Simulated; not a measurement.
## Ideal shear of a crystal plane in Nb$_{2}$O$_{5}$

These are results of DFT PBEsol, scalar-relativistic, plane waves, PAW, not measurements. The runs took a 420 eV cutoff, a Γ-centred 7×7×2 mesh and Gaussian smearing (0.05 eV). No spin polarisation. Energies are free energies at this smearing, counted from the undisturbed cell; pressure is positive in compression.

The starting cell (relaxed at this level; it needn't be the usual structure):

```yaml
crystal:
  lattice:
    - [0.05191, 0.00000, -3.95799]
    - [0.00000, 3.82041, 0.00000]
    - [12.86818, 0.00000, 0.02036]
  atoms:
    - { symbol: Nb, position: [0.06238, 0.00000, 0.78008] }
    - { symbol: Nb, position: [0.06238, 0.50000, 0.28008] }
    - { symbol: Nb, position: [0.93762, 0.00000, 0.07332] }
    - { symbol: Nb, position: [0.93762, 0.50000, 0.57332] }
    - { symbol: O, position: [0.51325, 0.00000, 0.77784] }
    - { symbol: O, position: [0.51325, 0.50000, 0.27784] }
    - { symbol: O, position: [0.48675, 0.00000, 0.07556] }
    - { symbol: O, position: [0.48675, 0.50000, 0.57556] }
    - { symbol: O, position: [0.00000, 0.00000, 0.92670] }
    - { symbol: O, position: [0.00000, 0.50000, 0.42670] }
    - { symbol: O, position: [0.99624, 0.00000, 0.61155] }
    - { symbol: O, position: [0.99624, 0.50000, 0.11155] }
    - { symbol: O, position: [0.00376, 0.00000, 0.24185] }
    - { symbol: O, position: [0.00376, 0.50000, 0.74185] }
```

The cut lies on the cell's a–b face, a (1 0 0) plane (indices in the standard cell, whose axes needn't be the Cartesian ones shown) of area 15.12 Å², between layers 1.89 Å apart. Vector c is tilted by f times 1·a + 0·b (length 3.958 Å) with the atoms' Cartesian places fixed: one unrelaxed fault a cell. The traction is dγ/du, the slope of γ against the slip u in Å.

```
     f  γ (mJ/m²) traction (GPa)
0.0000          0             0.0
0.1000        217            10.8
0.2000        891            23.7
0.3000       2053            33.0
0.4000       3245            24.3
0.5000       3850             4.9
0.6000       3555           -19.8
0.7000       2438           -33.4
0.8000       1151           -29.1
0.9000        271           -14.5
```

Problem. Read off the first barrier and the stress needed to climb it, and compare with Frenkel's sinusoid.

Solution. The traction changes sign between f = 0.500 and 0.600, so by linear interpolation the first maximum lies at f = 0.520, a slip of 2.06 Å, with γ ≈ 3869 mJ/m², which stands in for the unstable fault energy γ_us, and the steepest sampled slope before it is 33.0 GPa. A sinusoid γ = γ_us sin²(πu/λ) with its maximum there has λ = 4.12 Å and a largest slope πγ_us/λ = 29.5 GPa (1 mJ/m² per Å = 0.01 GPa).

Problem. Is there a metastable fault on this line?

Solution. Apart from points where γ returns to about zero, no local minimum shows among the samples, so at this sampling the line offers no fault for a dislocation to split on; a fault can still lie off the line.

The cut is rigid; relaxing the faces lowers these energies and usually the stresses.

Cost: 10 runs of about 8.3 core-minutes in all, on Arm Neoverse V2 (shared hosts).